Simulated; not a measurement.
# Al5Co2: the cost of one run

Computed with an electronic-structure code (DFT PBE, scalar-relativistic, plane waves, PAW, unless a step's input says otherwise).

### 1 The system as given

Symmetry: P6_3/mmc, No. 194, hexagonal system. The conventional cell has a = 7.605 Å, b = 7.605 Å, c = 7.514 Å, α = 90.00°, β = 90.00°, γ = 120.00°. Around Al (site symmetry -3m) lie 6 Co at 2.52 Å and 6 Al at 2.60 Å. Around Al (site symmetry mm2) lie 3 Co at 2.39 to 2.62 Å and 4 Al at 2.73 Å. Al (site symmetry m) has 4 Co at 2.32 to 2.66 Å and 8 Al at 2.60 to 2.95 Å as nearest neighbours. Co (site symmetry -6m2) is surrounded by 9 Al at 2.32 to 2.62 Å. Around Co (site symmetry mm2) lie 10 Al at 2.39 to 2.66 Å.

As a file:

```
CELL_PARAMETERS angstrom
7.60474 0.00000 0.00000
-3.80237 6.58590 0.00000
0.00000 0.00000 7.51398
ATOMIC_POSITIONS crystal
Al 0.00000 0.00000 0.00000
Al 0.00000 0.00000 0.50000
Al 0.46813 0.93626 0.25000
Al 0.53187 0.46813 0.75000
Al 0.93626 0.46813 0.75000
Al 0.06374 0.53187 0.25000
Al 0.46813 0.53187 0.25000
Al 0.53187 0.06374 0.75000
Al 0.19396 0.38792 0.93916
Al 0.80604 0.19396 0.43916
Al 0.38792 0.19396 0.43916
Al 0.61208 0.80604 0.93916
Al 0.19396 0.80604 0.93916
Al 0.80604 0.61208 0.06084
Al 0.80604 0.19396 0.06084
Al 0.80604 0.61208 0.43916
Al 0.38792 0.19396 0.06084
Al 0.61208 0.80604 0.56084
Al 0.19396 0.38792 0.56084
Al 0.19396 0.80604 0.56084
Co 0.33333 0.66667 0.75000
Co 0.66667 0.33333 0.25000
Co 0.12699 0.25398 0.25000
Co 0.87301 0.12699 0.75000
Co 0.25398 0.12699 0.75000
Co 0.74602 0.87301 0.25000
Co 0.12699 0.87301 0.25000
Co 0.87301 0.74602 0.75000
```

(A quick probe on a coarse mesh, which set the mesh and smearing, is not shown.)

### 3 A loose first relaxation

Contents of input.yaml:

```yaml
crystal:
  lattice:
    - [7.6047405888, 0.0, 0.0]
    - [-3.8023702944, 6.5858985391, 0.0]
    - [0.0, 0.0, 7.51398438]
  atoms:
    - { symbol: Al, position: [0.0, 0.0, 0.0] }
    - { symbol: Al, position: [0.0, 0.0, 0.5] }
    - { symbol: Al, position: [0.46812756, 0.93625512, 0.25] }
    - { symbol: Al, position: [0.53187244, 0.46812756, 0.75] }
    - { symbol: Al, position: [0.93625512, 0.46812756, 0.75] }
    - { symbol: Al, position: [0.06374488, 0.53187244, 0.25] }
    - { symbol: Al, position: [0.46812756, 0.53187244, 0.25] }
    - { symbol: Al, position: [0.53187244, 0.06374488, 0.75] }
    - { symbol: Al, position: [0.19395946, 0.38791893, 0.93916405] }
    - { symbol: Al, position: [0.80604054, 0.19395946, 0.43916405] }
    - { symbol: Al, position: [0.38791893, 0.19395946, 0.43916405] }
    - { symbol: Al, position: [0.61208107, 0.80604054, 0.93916405] }
    - { symbol: Al, position: [0.19395946, 0.80604054, 0.93916405] }
    - { symbol: Al, position: [0.80604054, 0.61208107, 0.06083595] }
    - { symbol: Al, position: [0.80604054, 0.19395946, 0.06083595] }
    - { symbol: Al, position: [0.80604054, 0.61208107, 0.43916405] }
    - { symbol: Al, position: [0.38791893, 0.19395946, 0.06083595] }
    - { symbol: Al, position: [0.61208107, 0.80604054, 0.56083595] }
    - { symbol: Al, position: [0.19395946, 0.38791893, 0.56083595] }
    - { symbol: Al, position: [0.19395946, 0.80604054, 0.56083595] }
    - { symbol: Co, position: [0.33333333, 0.66666667, 0.75] }
    - { symbol: Co, position: [0.66666667, 0.33333333, 0.25] }
    - { symbol: Co, position: [0.12698802, 0.25397605, 0.25] }
    - { symbol: Co, position: [0.87301198, 0.12698802, 0.75] }
    - { symbol: Co, position: [0.25397605, 0.12698802, 0.75] }
    - { symbol: Co, position: [0.74602395, 0.87301198, 0.25] }
    - { symbol: Co, position: [0.12698802, 0.87301198, 0.25] }
    - { symbol: Co, position: [0.87301198, 0.74602395, 0.75] }
basis:
  ecutwfc: 420
kpoints:
  mp_grid: { grid: [3, 3, 2] }
hamiltonian:
  xc: pbe
scf:
  occupations: { method: gaussian, width: 0.1 }
  lower_state_search: "off"
output:
  forces: true
  stress: true
  eigenvalues: true
relax:
  adjacent_minimum: "off"
  f_tol: 0.04
  max_steps: 70
  cell: { stress_tol: 0.4 }
```

Launch:

```
$ dft run input.yaml --threads 4 --pin off --max-ram 10240MiB --backend cpu --events-out ev --progress --plain --runs-dir out
```

What time and memory should one allow on 4 threads of Arm Neoverse V2, shared host?

About 26 s, with a peak of 1.5 GiB.
